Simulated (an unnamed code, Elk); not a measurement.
# Density of states of InTe

```cif
data_structure
_symmetry_space_group_name_H-M 'Pm-3m'
_symmetry_Int_Tables_number 221
_cell_length_a 3.6100
_cell_length_b 3.6100
_cell_length_c 3.6100
_cell_angle_alpha 90.000
_cell_angle_beta 90.000
_cell_angle_gamma 90.000
_cell_volume 47.05
loop_
_atom_site_label
_atom_site_type_symbol
_atom_site_symmetry_multiplicity
_atom_site_Wyckoff_symbol
_atom_site_fract_x
_atom_site_fract_y
_atom_site_fract_z
_atom_site_occupancy
In1 In 1 a 0.00000 0.00000 0.00000 1
Te1 Te 1 b 0.50000 0.50000 0.50000 1
```

The runs use the primitive cell with vectors (3.610, 0.000, 0.000), (0.000, 3.610, 0.000), (0.000, 0.000, 3.610) Å, to which the k mesh refers.

It takes space group Pm-3m (No. 221, cubic). Conventional cell: a = 3.610 Å, b = 3.610 Å, c = 3.610 Å, α = 90.00°, β = 90.00°, γ = 90.00°. In (site symmetry m-3m) has 8 Te at 3.13 Å as nearest neighbours. Te (site symmetry m-3m) has 8 In at 3.13 Å as nearest neighbours.

The cell comes from COD entry 1537671, which wasn't checked; take it as a given geometry.

No spin–orbit coupling, which matters for the heavy atoms here.

The calculation used DFT, PBE, all-electron APW+lo, Dirac cores, scalar-relativistic bands in Elk 11.2.3 with local patches.

The runs use a Γ-centred 9×9×9 k mesh, Fermi–Dirac smearing of 0.0816 eV, R·Kmax = 8 on the mean sphere radius, lmax = 10, no spin polarisation; the unnamed code's LAPW agrees with Elk's plain run of this crystal in finding no gap (where the two part, Elk's levels and gaps are left out).

Which of the resolved shells contributes most within 0.3 eV of the Fermi level?

Te p, with 40 % of all states there; In s follows with 10 %.

Tabulate the density of states.

States per eV and cell, averaged over 0.4 eV, from -8.2 to 5.9 eV, with energies (bin centres) from the Fermi level; empty bins are left out. The partial columns, the largest 4 alone, are parts inside the muffin-tin spheres by angular momentum, or the part between the spheres (interstitial), summed over atoms of an element.
| E (eV) | total | interstitial | Te p | In p | In s |
| --- | --- | --- | --- | --- | --- |
| -8.1 | 0.07 | 0.03 | 0.02 | 0.00 | 0.02 |
| -7.7 | 0.28 | 0.13 | 0.06 | 0.00 | 0.08 |
| -7.4 | 0.45 | 0.20 | 0.10 | 0.01 | 0.12 |
| -7.0 | 0.63 | 0.28 | 0.13 | 0.02 | 0.16 |
| -6.6 | 0.93 | 0.40 | 0.19 | 0.03 | 0.24 |
| -6.2 | 1.07 | 0.45 | 0.22 | 0.04 | 0.27 |
| -5.8 | 0.80 | 0.33 | 0.17 | 0.03 | 0.19 |
| -5.4 | 0.60 | 0.26 | 0.15 | 0.04 | 0.11 |
| -5.0 | 0.60 | 0.27 | 0.18 | 0.05 | 0.06 |
| -4.7 | 0.68 | 0.31 | 0.23 | 0.06 | 0.04 |
| -4.3 | 0.90 | 0.41 | 0.32 | 0.09 | 0.03 |
| -3.9 | 1.00 | 0.45 | 0.35 | 0.09 | 0.05 |
| -3.5 | 0.81 | 0.35 | 0.27 | 0.07 | 0.07 |
| -3.1 | 0.90 | 0.38 | 0.31 | 0.07 | 0.09 |
| -2.7 | 1.04 | 0.43 | 0.35 | 0.07 | 0.13 |
| -2.3 | 1.13 | 0.44 | 0.37 | 0.08 | 0.17 |
| -2.0 | 1.23 | 0.48 | 0.46 | 0.08 | 0.14 |
| -1.6 | 1.20 | 0.45 | 0.51 | 0.07 | 0.10 |
| -1.2 | 1.16 | 0.42 | 0.53 | 0.06 | 0.09 |
| -0.8 | 1.16 | 0.41 | 0.53 | 0.06 | 0.09 |
| -0.4 | 1.02 | 0.35 | 0.46 | 0.06 | 0.09 |
| 0.0 | 0.95 | 0.34 | 0.40 | 0.07 | 0.09 |
| 0.4 | 0.81 | 0.29 | 0.29 | 0.08 | 0.10 |
| 0.7 | 0.73 | 0.27 | 0.20 | 0.09 | 0.12 |
| 1.1 | 1.00 | 0.37 | 0.26 | 0.12 | 0.17 |
| 1.5 | 0.80 | 0.31 | 0.20 | 0.11 | 0.11 |
| 1.9 | 0.46 | 0.22 | 0.07 | 0.10 | 0.02 |
| 2.3 | 0.47 | 0.23 | 0.05 | 0.12 | 0.01 |
| 2.7 | 0.76 | 0.37 | 0.09 | 0.19 | 0.02 |
| 3.1 | 1.29 | 0.60 | 0.16 | 0.32 | 0.04 |
| 3.4 | 1.21 | 0.56 | 0.17 | 0.29 | 0.03 |
| 3.8 | 1.09 | 0.50 | 0.16 | 0.26 | 0.02 |
| 4.2 | 1.50 | 0.69 | 0.22 | 0.36 | 0.02 |
| 4.6 | 1.40 | 0.65 | 0.19 | 0.36 | 0.01 |
| 5.0 | 1.37 | 0.65 | 0.16 | 0.35 | 0.02 |
| 5.4 | 1.14 | 0.53 | 0.13 | 0.31 | 0.02 |
| 5.8 | 1.70 | 0.76 | 0.22 | 0.49 | 0.02 |

Wall times with 2 atoms in the input: unnamed code, 24 s on one thread of Arm Neoverse V1. The hosts were shared, so the times are rough. The unnamed code was a development build.
